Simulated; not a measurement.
Input for the program (plane-wave DFT, PAW):

```yaml
crystal:
  lattice:
    - [1.8426322155, 1.0638442056, 3.3262746275]
    - [-1.8426322155, 1.0638442056, 3.3262746275]
    - [0.0, -2.1276884113, 3.3262746275]
  atoms:
    - { symbol: P, position: [0.7815420989, 0.7815420989, 0.7815420989] }
    - { symbol: As, position: [0.227477, 0.227477, 0.227477] }
basis:
  ecutwfc: 420
kpoints:
  mp_grid: { grid: [15, 15, 15] }
hamiltonian:
  xc: pbe
scf:
  occupations: { method: gaussian, width: 0.1 }
output:
  forces: true
  stress: true
  eigenvalues: true
```

It can be run as
```bash
dft run input.yaml --threads 1 --pin off --backend cpu --events-out ev --progress --plain --runs-dir out  # memory cap (--max-ram) not shown
```

Theory: DFT PBE, scalar-relativistic, plane waves, PAW.

Part of what the program printed, abridged:

```
Pseudopotentials: kind: paw
Pseudopotential: P, paw, valence charge 5, recommended cutoff 420 eV (normal)
Pseudopotential: As, paw, valence charge 15, recommended cutoff 420 eV (normal)
Functional definition: PBE
Crystal: 2 atoms, lattice volume = 39.122 Å³
Basis set: ecut = 420 eV, 773 PW (Γ), exchange–correlation on 54×54×54 points (8 copies of the dense FFT grid, shifted against one another)
Bands: 14, of which v1, the nominal top of the filled ones, is band 10 counted from 1 (9 counted from 0)
Symmetry: 6 space group operations
Space group: R3m (ITA 160), of the structure as read, at distance tolerance 3.4e-5 Å
k-points: 344 of 3375 (time reversal used)
Initial density: superposition of atomic densities (neutral atoms: chi_scale 0, normalization atom), corrected by the library's trained network
Initial wavefunctions: pseudopotential atomic-orbital guess
Functional: x = pbe(κ = 0.804, μ = 0.21951497), c = pbe(β = 0.06672455)
SCF iter   1: F=—  HF=-5611.653176 eV  |F-HF|=—  |Δ(HF+E_count)|=         —  Δρ=1.80e-3  dr2=1.26e-3  ethr=1.77e-3  ⟨swp⟩=5.9  Hψ=28857  notcnv=0
SCF iter   2: F=—  HF=-5611.652447 eV  |F-HF|=—  |Δ(HF+E_count)|=   7.30e-4  Δρ=1.03e-3  dr2=4.23e-4  ethr=6.28e-6  ⟨swp⟩=3.8  Hψ=11987  notcnv=0
SCF iter   3: F=—  HF=-5611.652511 eV  |F-HF|=—  |Δ(HF+E_count)|=   6.43e-5  Δρ=3.23e-4  dr2=5.65e-5  ethr=2.11e-6  ⟨swp⟩=2.0  Hψ=8405  notcnv=0
SCF iter   4: F=—  HF=-5611.652484 eV  |F-HF|=—  |Δ(HF+E_count)|=   2.74e-5  Δρ=1.63e-4  dr2=1.24e-5  ethr=2.82e-7  ⟨swp⟩=2.0  Hψ=8330  notcnv=0
SCF iter   5: F=—  HF=-5611.652484 eV  |F-HF|=—  |Δ(HF+E_count)|=   1.54e-8  Δρ=5.63e-5  dr2=1.58e-6  ethr=6.21e-8  ⟨swp⟩=2.6  Hψ=8328  notcnv=0
SCF iter   6: F=—  HF=-5611.652485 eV  |F-HF|=—  |Δ(HF+E_count)|=   1.25e-6  Δρ=2.37e-5  dr2=2.01e-7  ethr=7.88e-9  ⟨swp⟩=2.3  Hψ=7128  notcnv=0
SCF iter   7: F=-5611.652485 eV  HF=-5611.652485 eV  |F-HF|=7.02e-9  |Δ(HF+E_count)|=   4.74e-8  Δρ=7.70e-6  dr2=2.91e-8  ethr=5.00e-10  ⟨swp⟩=6.8  Hψ=23556  notcnv=0
SCF 1 converged in 7 iterations: F = -5611.652485 eV  dr2 = 2.91e-8
SCF converged after 7 iterations
Free energy (F): -5611.652485 eV
Harris-Foulkes:  -5611.652485 eV  (|F-HF|=7.02e-9)
Internal energy: -5611.651786 eV  (E = F + TS)
E sigma→0 (E₀):  -5611.652135 eV
Entropy (-TS):   -0.000699 eV (-0.350 meV/atom)
Fermi energy:    9.914297 eV
--- Per-component energies (eV) ---
  E_band       = -233.308003
  E_kinetic    = 171.823200
  E_local      = -1891.216979  (includes V_loc(G=0)·N_el)
  E_nonlocal   = -636.528378
  E_hartree    = 1018.497654
  E_xc         = -140.407201
  E_vxc        = -139.614676  (∫ρ·V_xc dr)
  E_paw        = -2404.043571  (= ΣΔE_a)
  E_vpaw       = 225.234311  (= ΣTr[D̂ρ^β])
  E_aug_tail   = 0.000011  (compensation charges beyond the density's cutoff)
  E_ewald      = -1729.776522
  E_smearing   = -0.000699  (= −TS)
--- Forces (eV/Å), atoms counted from 1 ---
  atom   1  P      0.00000000     0.00000000    -0.78025342
  atom   2  As     0.00000000     0.00000000     0.78024487
--- Stress (GPa, compression-positive) ---
        1.314800       0.000000       0.000000
        0.000000       1.314800       0.000000
        0.000000       0.000000       3.513189
  P = ⅓ Tr σ = 2.0476 GPa (20.476 kbar)
--- Band table (eV; the first three rows and the last of 344) ---
  k-point 0: bands = ["-26.5936", "-26.5936", "-26.5570", "-26.5570", "-26.5449", "-5.4782", "5.0760", "7.3119", "7.3119", "7.6580", "11.0346", "12.5716", "12.5716", "16.3856"]
  k-point 1: bands = ["-26.5936", "-26.5935", "-26.5571", "-26.5571", "-26.5448", "-5.4160", "4.7166", "7.2617", "7.3389", "7.7422", "11.1972", "12.5089", "12.5794", "15.9708"]
  k-point 2: bands = ["-26.5937", "-26.5930", "-26.5572", "-26.5571", "-26.5445", "-5.2301", "3.8752", "7.1286", "7.2583", "8.0300", "11.4080", "12.4452", "12.5302", "15.2659"]
  k-point 343: bands = ["-26.5939", "-26.5937", "-26.5561", "-26.5561", "-26.5441", "-4.0209", "0.2505", "6.7080", "7.2956", "9.5355", "10.2496", "10.5690", "12.3962", "17.8508"]
```

Self-consistency was reached.

The PBE single point behind this (2 atoms in its input) needed 20 s on one thread (processor not recorded). The program was a development build.
